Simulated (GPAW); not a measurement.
# AlIr: band structure with LDA

Crystal: AlIr.

```xyz
2
Lattice="2.9946 0.0000 0.0000 0.0000 2.9946 0.0000 0.0000 0.0000 2.9946" Properties=species:S:1:pos:R:3 pbc="T T T"
Ir    1.4973    1.4973    1.4973
Al    0.0000    0.0000    0.0000
```

The cell comes from a database or a generator and needn't be the stable form of this composition.

```json
{
  "Program": "GPAW 26.7.0",
  "Task": "band structure",
  "Functional": "LDA",
  "Potentials or basis": "the program's PAW data sets (release 1.2.1) made for this functional",
  "Cutoff": "600 eV",
  "Basis": "pw",
  "k mesh": "9 × 9 × 9",
  "Occupations": "fermi-dirac, width 0.05 eV",
  "Spin": "spin-orbit coupling, no magnetisation",
  "Maxiter": "150",
  "Band path": "GXMGRX,MR",
  "Band points": "80",
  "spin axis theta (degrees)": "0",
  "spin axis phi (degrees)": "0",
  "Soc after scf": "second variation"
}
```

| Quantity | Value |
| --- | --- |
| Pressure | -5.9 GPa |
| Band gap along the path | none (metal or under the smearing width) |

Levels at the corners of the path, in eV from the Fermi level:
| point | band 16 | band 17 | band 18 | band 19 | band 20 | band 21 |
| --- | --- | --- | --- | --- | --- | --- |
| Γ | -2.02 | -1.23 | -1.23 | 3.46 | 3.47 | 4.61 |
| X | -3.49 | -1.41 | -1.41 | 0.26 | 0.26 | 5.92 |
| M | -3.10 | -2.68 | -2.68 | -0.31 | -0.30 | 2.22 |
| Γ | -2.02 | -1.23 | -1.23 | 3.46 | 3.47 | 4.61 |
| R | -0.23 | 0.68 | 0.68 | 0.87 | 0.87 | 2.92 |
| X | -3.49 | -1.41 | -1.41 | 0.26 | 0.26 | 5.92 |
| M | -3.10 | -2.68 | -2.68 | -0.31 | -0.30 | 2.22 |
| R | -0.23 | 0.68 | 0.68 | 0.87 | 0.87 | 2.92 |

It took 30 s on 1 thread of Arm Neoverse V1, on a shared host, peak memory 0.26 GiB.

Caveat: spin-orbit coupling was added after a scalar SCF, so levels and gaps hold it while energy, forces, pressure and moments don't; this program's spin-orbit splittings come out too wide for heavy elements.
